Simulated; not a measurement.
A 4-atom cell of VO2F (Cm) from a materials database (r2SCAN+rVV10 geometry), in the program:

Space group Cm (No. 8). a = 9.650 Å, b = 3.111 Å, c = 4.222 Å, α = 90.00°, β = 115.24°, γ = 90.00°
```csv
atom,site,symmetry,x,y,z
V,2a,m,0.5169,0.5000,0.9908
O,2a,m,0.5113,0.5000,0.6114
O,2a,m,0.5999,0.0000,0.1785
F,2a,m,0.8251,0.0000,0.9080
```

G0W0@r2SCAN with 215 empty bands, a screening cutoff of 140 eV and a 4×4×4 mesh (PAW, contour deformation) gives 5.034 eV over the mesh points, from an r2SCAN gap of 2.978 eV; it sums over 231 bands with 203 plane waves in the screening and a wave cutoff of 500 eV. G0W0 here is at a finite number of bands, screening cutoff and k mesh, not at the basis limit. Spin-unpolarised throughout; all numbers are computed.

Question: Estimate the gap with starting point HSE06.

Answer: 5.479 eV (+0.445 eV), from a Kohn-Sham gap of 4.163 eV.

Question: Estimate the gap with frequency model Godby-Needs pole.

Answer: 5.115 eV (+0.081 eV), from a Kohn-Sham gap of 2.978 eV.

Question: Estimate the gap with mesh 6×6×6, empty bands 93, screening cutoff 80 eV.

Answer: 5.096 eV (+0.062 eV), from a Kohn-Sham gap of 3.008 eV.

Cost: 4 timed runs behind this (inputs of 4 atoms) took 4.2 to 9.6 min of wall time each, on 2 threads of Arm Neoverse V2. Launch command: `dft run input.yaml --threads 2 --pin off --max-ram 3686MiB --backend cpu --events-out ev --progress --plain --runs-dir out`. The hosts were shared, and the program was a development build.
